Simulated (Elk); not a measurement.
**AgBr under changes of volume**

One of the cells (23.171 Å³/atom); the others are scaled copies at fixed shape and fractional positions:

```
Ag Br
1.0
     0.00000    2.85089    2.85089
     2.85089    0.00000    2.85089
     2.85089    2.85089    0.00000
Ag Br
1 1
Cartesian
  0.0000 0.0000 0.0000
  2.8509 2.8509 2.8509
```

```yaml
Program: Elk 11.2.3 (patched build)
Functional: PBEsol
Potentials_or_basis: APW+lo converged
rgkmax: 10
k_mesh: 8 × 8 × 8
Occupations: fermi-dirac, width 0.05 eV
Spin: no spin polarisation
```

```tsv
volume (Å³/atom)	energy over the lowest point (meV/atom)	gap on the mesh (eV)
22.225	?	?
22.698	0.00	0.50
23.171	0.63	0.50
24.116	10.29	0.51
25.062	28.92	0.52
```

Q: What does the run at 22.225 Å³/atom give?

A: Energy over the lowest point 2.70 meV/atom; gap on the mesh 0.50 eV.

Worked out: A Birch-Murnaghan fit of order 2 (a polynomial in V^(-2/3)) to the other rows has its minimum at 22.82 Å³/atom with B0 = V·E''(V) = 49 GPa. It gives 2.35 meV/atom at 22.225 Å³/atom, against the run's 2.70. A straight line through the other rows of the gap, of slope 0.213 eV per unit of ln V, extrapolates to 0.49 eV, against the run's 0.50.

Energies are extrapolated to zero smearing.

A mesh can miss the band edges. Spin-orbit coupling on Ag, Br is left out.

Timing: 5 timed runs behind this (PBEsol equation of state; inputs of 2 atoms) took 9.5 to 11 s of wall time each (median 9.9 s), on 4 threads of AMD EPYC 9R45 (Zen 5). Launch command: `OMP_NUM_THREADS=4 elk`. The hosts were shared with other jobs, which can slow a run.
